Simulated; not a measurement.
Electron–phonon coupling and T_c of MgPd, calculated with an electronic-structure code

Space group Pm-3m (No. 221), 2 atoms in the cell of the first input below: a = 3.187 Å, b = 3.187 Å, c = 3.187 Å, α = 90.00°, β = 90.00°, γ = 90.00°.

The structure is a measured one, not always of the ambient phase, relaxed without spin–orbit coupling to zero pressure (pressure 0.0 GPa with this functional, without spin–orbit coupling). Functional: PBE.

Input:

```yaml
crystal:
  lattice:
    - [3.1872327973, 0.0, 0.0]
    - [0.0, 3.1872327973, 0.0]
    - [0.0, 0.0, 3.1872327973]
  atoms:
    - { symbol: Mg, position: [0.0, 0.0, 0.0] }
    - { symbol: Pd, position: [0.5, 0.5, 0.5] }
basis:
  ecutwfc: 420
  ecutrho_ratio: 4
kpoints:
  mp_grid: { grid: [10, 10, 10] }
hamiltonian:
  xc: pbe
scf:
  occupations: { method: methfessel_paxton, width: 0.2 }
output: {}
phonons:
  supercell: [2, 2, 2]
  qpath:
    path:
      - [[0.0, 0.0, 0.0], [0.0, 0.5, 0.0], [0.5, 0.5, 0.0], [0.0, 0.0, 0.0], [0.5, 0.5, 0.5], [0.0, 0.5, 0.0]]
      - [[0.5, 0.5, 0.5], [0.5, 0.5, 0.0]]
    npoints: 6
  electrical_resistivity: { mesh: [20, 20, 20], temperatures: [50, 100, 200, 300, 500] }
  superconductivity: { mesh: [20, 20, 20], eliashberg_equations: false }
```

```bash
dft run input.yaml --threads 8 --pin off --max-ram 15360MiB --backend cpu --events-out ev --progress --plain --runs-dir out
```

Time: 26 s on 8 threads of AMD EPYC 7R43 64-Core Processor (Zen 3), with other jobs on the host, peak memory 2.1 GiB.

On the finest mesh λ = 0.1840, ω_log = 13.593 meV, N(E_F) = 0.417 states per eV, spin and cell. λ by mesh: 20×20×20 0.184, 10×10×10 0.170, 5×5×5 0.113. ω_log by mesh: 13.59, 14.06, 14.91 meV.

Task: What T_c does McMillan's formula in the Allen–Dynes form give for μ* = 0.10?

Result: T_c = (ω_log/1.2) exp[−1.04(1+λ)/(λ − μ*(1+0.62λ))] = (157.74 K/1.2) × exp(−1.2314/0.0726) = a value under 10^-5 K, that is no superconductivity at this level.

Caveats: small supercell, couplings not converged in it.

With λ = 0.1840, MgPd sits deep in the weak-coupling regime. The Coulomb term cancels more than half of the phonon attraction, and the small remainder stands in the denominator of the exponent. T_c is therefore suppressed exponentially, and a phonon scale of 13.593 meV cannot make up for it.

The likely electronic origin is the filling of the Pd 4d shell. Electropositive Mg supplies valence electrons, which probably moves the Fermi level above the main d weight into broader, sp–d hybridised states. The modest N(E_F) of 0.417 states per eV, spin and cell fits this picture, though only a projected density of states could confirm it.

As the mesh is refined, λ rises while ω_log falls, which suggests that the added coupling comes mainly from softer modes. The exponent magnifies any such change in λ, so the result supports weak pairing rather than a particular transition temperature. Nor can it prove a strictly normal ground state, since the formula gives a finite T_c whenever its denominator is positive.
